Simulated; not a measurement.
# CuO (P1): notebook

Aim: see how the results for CuO move with the level of theory and the settings. Levels: PBE, LDA+U. Tasks: single point, relaxation of cell and atoms.

Program: an electronic-structure code. These are calculated values, not measurements. Logs are shortened: lines on timing, memory, paths and dates and some standing lists are left out, and cuts for length are marked.

### 1 Starting point

The typed cell holds 4 atoms: a = 2.883 Å, b = 2.899 Å, c = 5.178 Å, α = 95.58°, β = 94.58°, γ = 73.84°.

### 2 Single point, PBE

Contents of input.yaml:

```yaml
crystal:
  lattice:
    - [2.30557528, -1.72961264, 0.07280659]
    - [2.31575566, 1.7435441, 0.04814864]
    - [-0.70809278, -0.03896755, 5.12906913]
  atoms:
    - { symbol: Cu, position: [0.01425322, 0.47964541, 0.06043223] }
    - { symbol: Cu, position: [0.47087971, 0.15406821, 0.47412017] }
    - { symbol: O, position: [0.56926815, 0.29603286, 0.26394272] }
    - { symbol: O, position: [0.44559892, 0.57025351, 0.70150487] }
hamiltonian:
  xc: pbe
  pseudopotentials: { kind: paw }
kpoints:
  mp_grid: { grid: [10, 10, 5] }
scf:
  occupations: { method: fermi_dirac, width: 0.05 }
basis:
  ecutwfc: "500 eV"
output:
  forces: true
  stress: true
  eigenvalues: true
```

Potentials or basis: built-in PAW.

Started as:

```
dft run input.yaml --threads 2 --pin off --max-ram 5632MiB --backend cpu --events-out ev --progress --plain --runs-dir out
```

Log:

```text
Warning: RAYON_NUM_THREADS=2 ignored (pool sized by the plan → 2); use --threads N
Engine: dft, aarch64-unknown-linux-gnu
Pseudopotentials: kind: paw
Pseudopotential: Cu, paw, valence charge 19, recommended cutoff 420 eV (normal), Cu.paw
Pseudopotential: O, paw, valence charge 6, recommended cutoff 420 eV (normal), O.paw
Functional definition: PBE
  parameter kappa = 0.804
  parameter beta = 0.06672455060314922
  exchange = pbe_x(kappa = kappa, mu = beta*pi^2/3)
  correlation = pbe_c(beta = beta)
Crystal: 4 atoms, lattice volume = 41.309 Å³
Basis set: ecut = 500 eV, 1059 PW (Γ), exchange–correlation on 48×48×80 points (8 copies of the dense FFT grid, shifted against one another)
Bands: 30, of which v1, the nominal top of the filled ones, is band 25 counted from 1 (24 counted from 0)
Symmetry: 1 space group operations
Space group: P1 (ITA 1), of the structure as read, at distance tolerance 3.5e-5 Å
k-points: 252 of 500 (time reversal used)
Non-local potential: Cu, projectors of the file, l = 0: 3, l = 1: 2, l = 2: 3, l = 3: 1
Non-local potential: O, projectors of the file, l = 0: 2, l = 1: 2, l = 2: 1
PAW form: soft (Blöchl's): semilocal exchange-correlation on the pseudo side does not see the compensation charge
PAW one-centre angular grid: Cu, 590 points (default); XC on 64 Gauss nodes
PAW one-centre angular grid: O, 110 points (default); XC on 64 Gauss nodes
Initial density: superposition of atomic densities (neutral atoms: chi_scale 0, normalization atom), corrected by the library's trained network
Initial wavefunctions: pseudopotential atomic-orbital guess
Functional: x = pbe(κ = 0.804, μ = 0.2195149727645171), c = pbe(β = 0.06672455060314922)
SCF iter   1: F=—  HF=-14372.837472 eV  |F-HF|=—  |Δ(HF+E_count)|=         —  Δρ=2.00e-2  dr2=8.23e-2  ethr=1.77e-3  ⟨swp⟩=6.2  Hψ=31428  notcnv=0
preconditioner: auto → LDOS  [metal: Δε(μ)=0.008 eV  Ē_g=11.823 eV  σ=0.050 eV  W_gap=0.04  n_scr=18 (ndim 8)  ℏωp=33.7 eV  f_vac=0.031  D(μ)=2.55/eV (n_scr^D=26)  β→1.0]
SCF iter   2: F=—  HF=-14372.830248 eV  |F-HF|=—  |Δ(HF+E_count)|=   7.22e-3  Δρ=9.74e-3  dr2=2.33e-2  ethr=1.65e-4  ⟨swp⟩=2.0  Hψ=15120  notcnv=0
SCF iter   3: F=—  HF=-14372.827990 eV  |F-HF|=—  |Δ(HF+E_count)|=   2.26e-3  Δρ=2.44e-3  dr2=3.77e-3  ethr=4.65e-5  ⟨swp⟩=2.0  Hψ=12373  notcnv=0
SCF iter   4: F=—  HF=-14372.828733 eV  |F-HF|=—  |Δ(HF+E_count)|=   7.44e-4  Δρ=6.98e-3  dr2=1.49e-2  ethr=7.54e-6  ⟨swp⟩=2.0  Hψ=14251  notcnv=0  recentre
SCF iter   5: F=—  HF=-14372.827331 eV  |F-HF|=—  |Δ(HF+E_count)|=   1.40e-3  Δρ=2.33e-3  dr2=2.16e-3  ethr=7.54e-6  ⟨swp⟩=2.0  Hψ=10238  notcnv=0
SCF iter   6: F=—  HF=-14372.827173 eV  |F-HF|=—  |Δ(HF+E_count)|=   1.58e-4  Δρ=9.65e-4  dr2=3.87e-4  ethr=4.32e-6  ⟨swp⟩=1.0  Hψ=7560  notcnv=0
SCF iter   7: F=—  HF=-14372.827133 eV  |F-HF|=—  |Δ(HF+E_count)|=   3.98e-5  Δρ=3.89e-4  dr2=4.76e-5  ethr=7.74e-7  ⟨swp⟩=2.4  Hψ=10986  notcnv=0
SCF iter   8: F=—  HF=-14372.827133 eV  |F-HF|=—  |Δ(HF+E_count)|=   8.57e-8  Δρ=2.15e-4  dr2=1.40e-5  ethr=9.52e-8  ⟨swp⟩=1.0  Hψ=7560  notcnv=0
SCF iter   9: F=—  HF=-14372.827131 eV  |F-HF|=—  |Δ(HF+E_count)|=   1.81e-6  Δρ=6.59e-5  dr2=1.19e-6  ethr=2.80e-8  ⟨swp⟩=1.0  Hψ=7560  notcnv=0
SCF iter  10: F=-14372.827131 eV  HF=-14372.827131 eV  |F-HF|=4.38e-8  |Δ(HF+E_count)|=   1.54e-7  Δρ=1.12e-5  dr2=5.34e-8  ethr=2.00e-10  ⟨swp⟩=3.0  Hψ=30448  notcnv=0
SCF 1 converged in 10 iterations: F = -14372.827131 eV  dr2 = 5.34e-8
SCF converged after 10 iterations
Free energy (F): -14372.827131 eV
Harris-Foulkes:  -14372.827131 eV  (|F-HF|=4.38e-8)
Internal energy: -14372.805696 eV  (E = F + TS)
E sigma→0 (E₀):  -14372.816413 eV
Entropy (-TS):   -0.021434 eV (-5.359 meV/atom)
Fermi energy:    12.367267 eV
--- Per-component energies (eV) ---
  E_band       = -908.212454
  E_kinetic    = 956.196973
  E_local      = -10539.979287  (includes V_loc(G=0)·N_el)
  E_nonlocal   = 897.249706
  E_hartree    = 4589.609799
  E_xc         = -326.114106
  E_vxc        = -418.791277  (∫ρ·V_xc dr)
  E_paw        = -3647.395663  (= ΣΔE_a)
  E_vpaw       = -982.105783  (= ΣTr[D̂ρ^β])
  E_aug_tail   = 0.002309  (compensation charges beyond the density's cutoff)
  E_ewald      = -6302.375426
  E_smearing   = -0.021434  (= −TS)
  E_closure    = 0.000000  (closes the sum)
  Σ components = -14372.827131   (vs F -14372.827131, Δ=0.00e0)
--- Forces (eV/Å), atoms counted from 1 ---
  atom   1  Cu     0.07161879     1.16343861    -3.39791003
  atom   2  Cu   -26.32181302    -6.98540565    31.74541094
  atom   3  O     22.84891338     2.29424357   -34.59716360
  atom   4  O      3.40120934     3.52771363     6.24971784
  max |Σ_I F_I| component: 7.15e-5 eV/Å
--- Stress (GPa, compression-positive) ---
       86.559502      10.198793     -77.262305
       10.198792      27.929929       1.818460
      -77.262296       1.818457     176.048670
  P = ⅓ Tr σ = 96.8460 GPa (968.460 kbar)
--- Band table (eV; the first three rows and the last of 252) ---
  k-point 0: bands = ["-102.9077", "-99.9812", "-61.4758", "-60.1407", "-59.4781", "-57.4717", "-57.4051", "-57.2709", "-10.2264", "-6.6698", "2.1152", "2.9252", "3.3375", "5.3191", "7.3207", "7.4163", "8.2469", "8.7632", "9.7193", "9.9273", "10.0680", "10.3391", "10.6322", "12.0423", "12.5176", "12.6268", "13.7693", "18.6591", "18.9042", "24.6183"]
  k-point 1: bands = ["-102.9077", "-99.9812", "-61.4758", "-60.1407", "-59.4781", "-57.4717", "-57.4051", "-57.2709", "-10.2139", "-6.6968", "2.0654", "2.9369", "3.3395", "5.4960", "7.3322", "7.4286", "8.2801", "8.7059", "9.6196", "9.9101", "10.0384", "10.3835", "10.6948", "11.8244", "12.4337", "12.6054", "14.1693", "17.2779", "20.5172", "24.4933"]
  k-point 2: bands = ["-102.9077", "-99.9812", "-61.4758", "-60.1407", "-59.4781", "-57.4717", "-57.4051", "-57.2709", "-10.1932", "-6.7407", "1.9960", "2.9470", "3.3430", "5.8095", "7.3264", "7.5019", "8.2803", "8.6103", "9.5080", "9.8392", "10.0438", "10.2071", "10.9965", "11.6004", "12.2733", "12.6017", "14.7883", "16.2219", "22.1773", "24.2465"]
  k-point 251: bands = ["-102.9063", "-99.9798", "-61.4780", "-60.1507", "-59.4869", "-57.4822", "-57.4128", "-57.2750", "-9.5876", "-6.0446", "2.2157", "2.6666", "3.0905", "6.1884", "6.2219", "7.2487", "8.3791", "8.9415", "9.4829", "9.5686", "10.1332", "10.4341", "10.5782", "10.9680", "11.4346", "12.7370", "16.7351", "18.1914", "19.9222", "21.1888"]
```

Wall time 17 s (2 threads of Arm Neoverse V2, shared host); peak memory 0.52 GiB.

Results:

```
Free energy            : -14372.8271 eV
Pressure               : 96.8 GPa
Largest force          : 41.826 eV/Å
Band gap on the k mesh : none (metal or under the smearing width)
```

Forces on the atoms (eV/Å):
```
Cu    0.072   1.163  -3.398
Cu  -26.322  -6.985  31.745
O    22.849   2.294 -34.597
O     3.401   3.528   6.250
```

Stress tensor (GPa, compression positive):
```
 86.56  10.20 -77.26
 10.20  27.93   1.82
-77.26   1.82 176.05
```

Caveat: the pressure on the cell as given is tens of GPa; the run has no spin polarisation; semilocal functionals often make such compounds metallic where correlation or magnetic order opens a gap, which also shifts bond lengths; forces of over 1 eV/Å show positions far from the minimum, so gaps and moduli don't describe the material at rest.

### 3 Relaxation of cell and atoms, LDA+U

Edit input.yaml of step 2 so:

```diff
@@ -11,4 +11,5 @@
 hamiltonian:
-  xc: pbe
+  xc: lda
   pseudopotentials: { kind: paw }
+  hubbard: { sites: [{ species: Cu, l: d, u_eff: 4.5 }] }
 kpoints:
@@ -17,4 +18,2 @@
   occupations: { method: fermi_dirac, width: 0.05 }
-basis:
-  ecutwfc: "500 eV"
 output:
@@ -23 +22,5 @@
   eigenvalues: true
+relax:
+  f_tol: 0.01
+  max_steps: 40
+  cell: { stress_tol: 0.05 }
```

Potentials or basis: built-in PAW.

Started as:

```
dft run input.yaml --threads 2 --pin off --max-ram 5632MiB --backend cpu --events-out ev --progress --plain --runs-dir out
```

Run time: 8.4 min. Hardware: 2 threads of Arm Neoverse V2, shared host; peak memory 0.67 GiB.

It converged, with:

| Item | Value |
| --- | --- |
| Free energy | -14217.3066 eV |
| Relaxed volume | 10.40 Å³/atom |
| Relaxed cell | a = 2.866 Å, b = 2.866 Å, c = 5.065 Å, α = 90.20°, β = 90.13°, γ = 89.46° |
| Space group after relaxing (to 0.05 Å) | Cccm (No. 66) |
| Energy gained by relaxing | 2307.2 meV/atom |
| Ionic steps | 28 |
| Pressure after relaxing | 0.0 GPa |
| Band gap on the k mesh | none (metal or under the smearing width) |

The path:
```csv
step,energy change (eV),largest force (eV/Å),volume (Å³)
1,0.0000,40.4282,41.31
2,-5.5806,14.8945,41.87
3,-7.4497,7.1463,40.72
4,-8.7368,2.4972,39.21
5,-9.1494,0.6378,39.76
6,-9.1980,0.0492,40.55
7,-9.2024,0.0113,40.64
8,-9.2024,0.0043,40.90
9,-9.2027,0.0021,40.87
10,-9.2025,0.0008,40.90
11,-9.2108,0.0009,40.90
12,-9.2156,0.0033,41.17
13,-9.2155,0.0068,41.34
14,-9.2157,0.0003,41.30
15,-9.2224,0.0002,41.30
16,-9.2241,0.0024,41.48
17,-9.2241,0.0002,41.50
18,-9.2268,0.0006,41.50
19,-9.2273,0.0051,41.58
20,-9.2274,0.0026,41.56
21,-9.2274,0.0002,41.57
22,-9.2274,0.0001,41.57
23,-9.2283,0.0004,41.57
24,-9.2285,0.0008,41.58
25,-9.2285,0.0004,41.59
26,-9.2288,0.0002,41.59
27,-9.2288,0.0004,41.60
28,-9.2289,0.0005,41.60
```

Final structure:
```
CELL_PARAMETERS angstrom
2.03144 -2.01565 0.15532
2.02856 2.01834 0.15642
-0.40823 -0.00601 5.04832
ATOMIC_POSITIONS crystal
Cu 0.00000 0.50000 0.00000
Cu 0.50000 0.00000 0.50000
O 0.50092 0.49858 0.25000
O 0.49908 0.50142 0.75000
```

Levels at points of the mesh, in eV from the Fermi level:
```
             k point  band 21  band 22  band 23  band 24  band 25  band 26  band 27  band 28  band 29  band 30
  (0.00, 0.00, 0.00)    -3.38    -3.38    -2.83    -2.44     0.75     0.77     1.87     6.56     7.91    13.93
 (0.00, -0.50, 0.00)    -3.52    -2.71    -2.49    -1.94     0.33     0.56     3.93     6.44     7.17    11.53
 (-0.50, 0.00, 0.00)    -3.52    -2.71    -2.49    -1.94     0.33     0.56     3.93     6.44     7.17    11.53
(-0.50, -0.50, 0.00)    -3.72    -3.72    -1.89    -1.88    -1.86     1.31     2.30     7.62    10.52    10.71
```

Eigenvalues of the final occupation matrices:
```
  site  spin  trace               eigenvalues
site 1     1   4.75  0.80 0.97 0.99 0.99 1.00
site 2     1   4.75  0.80 0.97 0.99 0.99 1.00
```

Caveat: the electronic state changed during the relaxation; the plane-wave basis is chosen anew once the cell has moved, so the energies of steps on either side of that aren't comparable; the pressure holds a Pulay correction of +0.9 GPa for the finite cutoff; the run has no spin polarisation; U without spin polarisation on a metal has little footing; the PAW data sets come from PBE, with cores solved anew for the run's functional, which leaves a small shift of forces and pressure.

### 4 Relaxation of cell and atoms, PBE

Edit input.yaml of step 3 so:

```diff
@@ -11,5 +11,4 @@
 hamiltonian:
-  xc: lda
+  xc: pbe
   pseudopotentials: { kind: paw }
-  hubbard: { sites: [{ species: Cu, l: d, u_eff: 4.5 }] }
 kpoints:
```

Started as:

```
dft run input.yaml --threads 2 --pin off --max-ram 5632MiB --backend cpu --events-out ev --progress --plain --runs-dir out
```

Run time: 7.4 min. Hardware: 2 threads of Arm Neoverse V2, shared host; peak memory 0.52 GiB.

The run converged. Its results:

```yaml
Free_energy: -14382.5726 eV
Relaxed_volume: 11.20 Å³/atom
Relaxed_cell: a = 2.950 Å, b = 2.950 Å, c = 5.149 Å, α = 90.00°, β = 89.99°, γ = 89.86°
Space_group_after_relaxing_to_0.05_Å: P4_2/mmc (No. 131)
Energy_gained_by_relaxing: 2443.7 meV/atom
Ionic_steps: 26
Pressure_after_relaxing: 0.0 GPa
Band_gap_on_the_k_mesh: none (metal or under the smearing width)
```

Step by step:
| step | energy change (eV) | largest force (eV/Å) | volume (Å³) |
| --- | --- | --- | --- |
| 1 | 0.0000 | 42.0170 | 41.31 |
| 2 | -6.2033 | 14.2779 | 44.12 |
| 3 | -7.9781 | 6.7639 | 44.64 |
| 4 | -8.9480 | 2.2442 | 45.01 |
| 5 | -9.1548 | 0.4174 | 45.80 |
| 6 | -9.1831 | 0.3699 | 43.84 |
| 7 | -9.1961 | 0.1591 | 45.33 |
| 8 | -9.2128 | 0.2055 | 45.29 |
| 9 | -9.3034 | 0.7991 | 45.43 |
| 10 | -9.4019 | 1.3499 | 45.46 |
| 11 | -9.5429 | 1.5268 | 44.38 |
| 12 | -9.7010 | 0.0425 | 43.97 |
| 13 | -9.7032 | 0.0020 | 43.92 |
| 14 | -9.7035 | 0.0018 | 43.94 |
| 15 | -9.7415 | 0.0015 | 43.94 |
| 16 | -9.7582 | 0.0058 | 44.11 |
| 17 | -9.7607 | 0.0023 | 44.59 |
| 18 | -9.7605 | 0.0003 | 44.65 |
| 19 | -9.7704 | 0.0010 | 44.65 |
| 20 | -9.7729 | 0.0007 | 44.76 |
| 21 | -9.7730 | 0.0007 | 44.79 |
| 22 | -9.7745 | 0.0007 | 44.79 |
| 23 | -9.7748 | 0.0002 | 44.80 |
| 24 | -9.7749 | 0.0002 | 44.80 |
| 25 | -9.7749 | 0.0002 | 44.81 |
| 26 | -9.7750 | 0.0002 | 44.81 |

Final structure:
```xyz
4
Lattice="2.0835 -2.0820 0.1636 2.0804 2.0849 0.1664 -0.4062 -0.0043 5.1325" Properties=species:S:1:pos:R:3 pbc="T T T"
Cu    1.0402    1.0424    0.0832
Cu    0.8386   -1.0432    2.6480
O     1.9803    0.0004    1.4481
O     1.7775   -0.0019    4.0143
```

Levels at points of the mesh, in eV from the Fermi level:
```csv
k point,band 22,band 23,band 24,band 25,band 26,band 27,band 28,band 29
"(0.00, 0.00, 0.00)",-2.33,-2.24,-1.86,0.69,0.69,1.37,6.05,7.24
"(0.00, -0.50, 0.00)",-1.85,-1.53,-1.47,0.23,0.48,3.71,5.80,6.37
"(-0.50, 0.00, 0.00)",-1.85,-1.53,-1.47,0.23,0.48,3.71,5.80,6.37
"(-0.50, -0.50, 0.00)",-2.31,-1.57,-1.17,-1.17,1.13,2.12,7.15,9.72
```

Caveat: the plane-wave basis is chosen anew once the cell has moved, so the energies of steps on either side of that aren't comparable; the pressure holds a Pulay correction of +0.6 GPa for the finite cutoff; the run has no spin polarisation; semilocal functionals often make such compounds metallic where correlation or magnetic order opens a gap, which also shifts bond lengths.

### 5 The runs side by side

| task | level | U | cell | cutoff (eV) | hubbard projectors | double counting | gap on the mesh (eV) | pressure (GPa) | relaxed volume (Å³/atom) |
| --- | --- | --- | --- | --- | --- | --- | --- | --- | --- |
| single point | PBE | - | as given | 500 | - | - | none | 96.8 | - |
| relaxation of cell and atoms | LDA+U | Cu d U = 4.5 eV | relaxed | 420 | ortho-atomic (the default) | fll (the default) | none | 0.0 | 10.40 |
| relaxation of cell and atoms | PBE | - | relaxed from: all atoms moved at random, sigma 0.25 Å a component, cell strained at random, sigma 0.03 | 420 | - | - | none | 0.0 | 11.20 |

Alike in all rows: potentials or basis built-in PAW; no spin polarisation; k mesh 10 × 10 × 5; smearing fermi-dirac 0.05 eV.

Caveats: the run has no spin polarisation; semilocal functionals often make such compounds metallic where correlation or magnetic order opens a gap, which also shifts bond lengths (some runs); the plane-wave basis is chosen anew once the cell has moved, so the energies of steps on either side of that aren't comparable (some runs); the pressure on the cell as given is tens of GPa (some runs); forces of over 1 eV/Å show positions far from the minimum, so gaps and moduli don't describe the material at rest (some runs); the electronic state changed during the relaxation (some runs); U without spin polarisation on a metal has little footing (some runs).

Total energies depend on the potentials used, so only differences within one code and one set of settings carry meaning.
